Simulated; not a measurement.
## BeH4NF3: Be-9 NMR of the central transition

Cell: a Materials Project structure (computed, not necessarily an observed phase), taken as it stands.

Space group P2_12_12_1 (No. 19); a = 4.3714, b = 6.0178, c = 13.9582 Å.

```csv
site,Wyckoff,site symmetry,x,y,z
Be,4a,1,0.5915,0.5286,0.6184
H5,4a,1,0.0051,0.0566,0.7164
H9,4a,1,0.2105,0.9516,0.6246
H13,4a,1,0.8203,0.9478,0.6230
H17,4a,1,0.0075,0.1974,0.6121
N,4a,1,0.0125,0.0378,0.6433
F25,4a,1,0.8673,0.4486,0.5669
F29,4a,1,0.4323,0.3803,0.6853
F33,4a,1,0.5133,0.7688,0.6084
```

One atom of each set is listed.

Computed with an electronic-structure code: DFT, r2SCAN, plane waves and PAW, scalar-relativistic, 500 eV cutoff, Γ-centred 6×4×2 k-points, Fermi–Dirac smearing 0.02 eV.

Be-9 has I = 3/2 and Q = 52.88 mb (Pyykkö 2018); at 16.4 T its Larmor frequency is ν₀ = 98.1 MHz. Only the quadrupole interaction is simulated: positions count from each site's isotropic chemical shift, and J coupling is left out, as are shift anisotropy and dipolar coupling, which fast spinning averages.

Simulated pattern of one Be site (fast magic-angle spinning, Gaussian broadening 0.04 kHz):

offset (kHz), height and a bar:
```
   -1.491          0 
   -1.455          0 
   -1.418          4 #
   -1.381          6 ##
   -1.345          7 ##
   -1.308          7 ##
   -1.271          7 ##
   -1.235          7 ##
   -1.198          7 ##
   -1.161          7 ##
   -1.125          8 ##
   -1.088          8 ##
   -1.051          8 ##
   -1.015          8 ##
   -0.978         12 ####
   -0.941         37 ###########
   -0.905         54 ################
   -0.868         74 ######################
   -0.831         87 ##########################
   -0.795         67 ####################
   -0.758         57 #################
   -0.721         52 ################
   -0.685         50 ###############
   -0.648         48 ##############
   -0.611         48 ##############
   -0.575         47 ##############
   -0.538         48 ##############
   -0.501         49 ###############
   -0.465         51 ###############
   -0.428         53 ################
   -0.391         57 #################
   -0.354         63 ###################
   -0.318         76 #######################
   -0.281        100 ##############################
   -0.244         90 ###########################
   -0.208         71 #####################
   -0.171         57 #################
   -0.134         19 ######
   -0.098          1 
   -0.061          0
```

Question: Which |C_Q| and η does the pattern imply?

Answer: The pattern spans 1.28 kHz before broadening and its centre of gravity is at -0.572 kHz, which fixes P_Q; the places of the horns and steps fix η. That gives P_Q = 1.50 MHz, |C_Q| = 1.49 MHz and η = 0.16. The sign of C_Q can't be read from the pattern.

At Be V_zz stands upright on the plane through its three neighbours (within 1°).

The largest force is 0.7 eV/Å, so the atoms aren't at the calculated equilibrium and relaxing them would move these values.

The run took 3.8 min of wall time (3.8 min of CPU time) and 1.5 GiB at its peak, on 1 thread of Arm Neoverse V1 (aarch64; 8 cores open to the job, memory cap 2.5 GiB, no GPU), a shared host with a load of 0.4 a core.
